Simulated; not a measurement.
**LaOF: the cell at several levels of theory**

An exercise on one series of results from a longer session: the logs are not shown, and one member is left open.

The runs shown are made with an electronic-structure code. PAW datasets, plane waves, zero pressure. Calculated at 0 K for a non-magnetic cell.

### Starting point

The symmetry is R-3m (No. 166, trigonal); a = 4.051 Å, c = 20.212 Å in the conventional setting, 15.96 Å³ an atom. La has 4 F at 2.42–2.43 Å and 4 O at 2.59 Å; O has 4 La at 2.59 Å and 3 O at 2.77 Å and 3 F at 2.91 Å; F has 4 La at 2.42–2.43 Å and 3 O at 2.91 Å.

The structure in full:

```cif
data_structure
_symmetry_space_group_name_H-M 'R-3m:H'
_symmetry_Int_Tables_number 166
_cell_length_a 4.0510
_cell_length_b 4.0510
_cell_length_c 20.2120
_cell_angle_alpha 90.000
_cell_angle_beta 90.000
_cell_angle_gamma 120.000
_cell_volume 287.25
loop_
_atom_site_label
_atom_site_type_symbol
_atom_site_symmetry_multiplicity
_atom_site_Wyckoff_symbol
_atom_site_fract_x
_atom_site_fract_y
_atom_site_fract_z
_atom_site_occupancy
La1 La 6 c 0.00000 0.00000 0.24200 1
O1 O 6 c 0.33333 0.66667 0.03667 1
F1 F 6 c 0.00000 0.00000 0.12200 1
```

The first run:

input.yaml

```yaml
crystal:
  lattice:
    - [2.0255, 1.1694229702, 6.7373333333]
    - [-2.0255, 1.1694229702, 6.7373333333]
    - [0.0, -2.3388459405, 6.7373333333]
  atoms:
    - { symbol: La, position: [0.242, 0.242, 0.242] }
    - { symbol: La, position: [0.758, 0.758, 0.758] }
    - { symbol: O, position: [0.37, 0.37, 0.37] }
    - { symbol: O, position: [0.63, 0.63, 0.63] }
    - { symbol: F, position: [0.122, 0.122, 0.122] }
    - { symbol: F, position: [0.878, 0.878, 0.878] }
kpoints:
  mp_grid: { grid: [6, 6, 6] }
hamiltonian:
  xc: pbe
scf:
  occupations: { method: fermi_dirac, width: 0.02 }
relax:
  f_tol: 0.005
  cell: {}
output:
  write_density: true
  write_potential: true
  elf: true
  volumetric_format: npy
```

Launch:

```console
$ dft run input.yaml --threads 2 --pin off --max-ram 29491MiB --backend cpu --events-out ev --progress --plain --runs-dir out
```

Steps of the session up to this table: Relaxation with PBE; Relaxing with r2SCAN; PBEsol: cell and atoms; Relaxing with LDA.

One table of the session follows, with a row left open; its other results are not shown here.

It belongs to the step «The cells side by side». 

```
 level  a (Å)   c (Å)  volume (Å³/atom)
   PBE      ?       ?                 ?
r2SCAN  4.050  20.215            15.949
PBEsol  4.013  20.070            15.553
   LDA  3.977  19.830            15.089
```

**Question.** Estimate the row for PBE.

As computed: a (Å): 4.066; c (Å): 20.376; volume (Å³/atom): 16.203. In the column «a (Å)» it is the highest.

What this shows: The first relaxation changed the volume by +1.5 % from the start. The volume runs from LDA (least) to PBE (most), a spread of 7.4 %, or 2.4 % in length if all axes shared it alike.

Wall-clock times with 6 atoms in the input: LDA relaxation, 19 s; PBE relaxation, 24 s; PBEsol relaxation, 26 s; r2SCAN relaxation, 31 s. They ran on 2 threads of AMD EPYC 7R13 (Zen 3). The times give a sense of scale, and aren't a controlled comparison. The hosts were shared, and the program was a development build.
